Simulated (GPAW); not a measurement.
Write an ASE script for GPAW 26.7.0 that does the following.

```yaml
Task: single point
Functional: PBE
Potentials_or_basis: GPAW PAW data sets (gpaw-data 1.2.1)
Cutoff: 600 eV
Basis: pw
k_mesh: 8 × 8 × 8
Occupations: gaussian, width 0.017 eV
Spin: no spin polarisation
Maxiter: 150
```

The structure of InTe lies in POSCAR:

```
InTe
1.0
    0.0000000000      3.0800000000      3.0800000000
    3.0800000000      0.0000000000      3.0800000000
    3.0800000000      3.0800000000      0.0000000000
Te In
1 1
Direct
    0.5000000000      0.5000000000      0.5000000000
    0.0000000000      0.0000000000      0.0000000000
```

The input as run:

run.py

```python
from ase.dft.bandgap import bandgap
from ase.io import read, write
from ase.units import GPa
from gpaw import GPAW, PW

atoms = read('POSCAR')

calc = GPAW(mode=PW(600),
            xc='PBE',
            kpts={'size': (8, 8, 8), 'gamma': True},
            occupations={'name': 'methfessel-paxton', 'order': 0, 'width': 0.017},
            nbands=18,
            convergence={'density': 1e-05, 'energy': 1e-05},
            maxiter=150,
            txt='gpaw.txt')
atoms.calc = calc
energy = atoms.get_potential_energy()
forces = atoms.get_forces()
stress = atoms.get_stress()
calc.write('gs.gpw')
write('result.traj', atoms)
print(f'Energy: {energy:.6f} eV')
print('Forces (eV/A):')
print(forces.round(4))
print('Stress (GPa):', (stress / GPa).round(3))
print('Fermi level:', round(calc.get_fermi_level(), 4), 'eV')
print(f'Gap: {bandgap(calc)[0]:.4f} eV, direct: {bandgap(calc, direct=True)[0]:.4f} eV')
```

Potentials or basis: GPAW PAW data sets (gpaw-data 1.2.1), pw.

Launch:

```console
$ OMP_NUM_THREADS=1 python run.py
```

It gave:

| Item | Value |
| --- | --- |
| Pressure | 2.6 GPa |
| Band gap on the k mesh | none (metal or under the smearing width) |

It took 15 s on 1 thread of Arm Neoverse V1, with other jobs on the host, peak memory 0.17 GiB.
